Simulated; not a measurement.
## Deforming MnNi

```xyz
2
Lattice="2.9800 0.0000 0.0000 0.0000 2.9800 0.0000 0.0000 0.0000 2.9800" Properties=species:S:1:pos:R:3 pbc="T T T"
Mn    0.0000    0.0000    0.0000
Ni    1.4900    1.4900    1.4900
```

Atoms are numbered in the order listed.

Conventional cell: a = 2.980 Å, b = 2.980 Å, c = 2.980 Å, α = 90.00°, β = 90.00°, γ = 90.00°. Mn (atom 1) is surrounded by 8 Ni at 2.58 Å. Around Ni (atom 2) lie 8 Mn at 2.58 Å.

The cell comes from COD entry 1523523, which wasn't checked; take it as a given geometry.

Other magnetic orders may lie lower; this is the state that the run reached.

Level of theory: DFT, PBE, PAW with the program's default frozen-core files, scalar-relativistic.

Sampling and basis: a Γ-centred 12×12×12 k mesh, Fermi–Dirac smearing of 0.05 eV, cutoff 420 eV, spin-polarised from start moments Mn1 4, Ni2 1.5 μB.

The unchanged cell is at -7.89 GPa.

In a metal, stresses and small energies carry noise from the k mesh.

x, y and z are the Cartesian axes of the cell as listed; fractional coordinates follow a strain, and an engineering shear is twice the off-diagonal strain component.

**Question.** One change gave: energy change +9.0 meV/atom; stress change (xx, yy, zz, yz, xz, xy) 0.35, 0.35, 0.35, -2.44, -2.44, -2.44 GPa, compression positive; moment 4.50 → 4.49 μB. Which change was it?
A. equal xy, yz and zx engineering shear strains of +3 %
B. atom 2 (Ni) moved by (0.2000, 0.0000, 0.0000) Å
C. xy engineering shear strain of +1 %

**Answer.** A. For xy engineering shear strain of +1 %: energy change +0.4 meV/atom; stress change (xx, yy, zz, yz, xz, xy) 0.01, 0.01, 0.02, 0.00, 0.00, -0.91 GPa, compression positive; moment 4.50 → 4.50 μB. For atom 2 (Ni) moved by (0.2000, 0.0000, 0.0000) Å: energy change +49.5 meV/atom; stress change (xx, yy, zz, yz, xz, xy) 0.52, 2.45, 2.45, 0.00, 0.00, 0.00 GPa, compression positive; change of the force on Ni2 (-0.989, 0.000, 0.000) eV/Å; moment 4.50 → 4.47 μB.

**Question.** What force constant does this one finite step give for Ni2 along its displacement (all its periodic images move with it)?

**Answer.** k = −ΔF·u/|u|² = 4.95 eV/Å², so the force pulls the atom back.

Timing: 4 timed runs behind this (inputs of 2 atoms) needed 21 to 34 s of wall time each, on one thread (processor not recorded). The program was a development build.
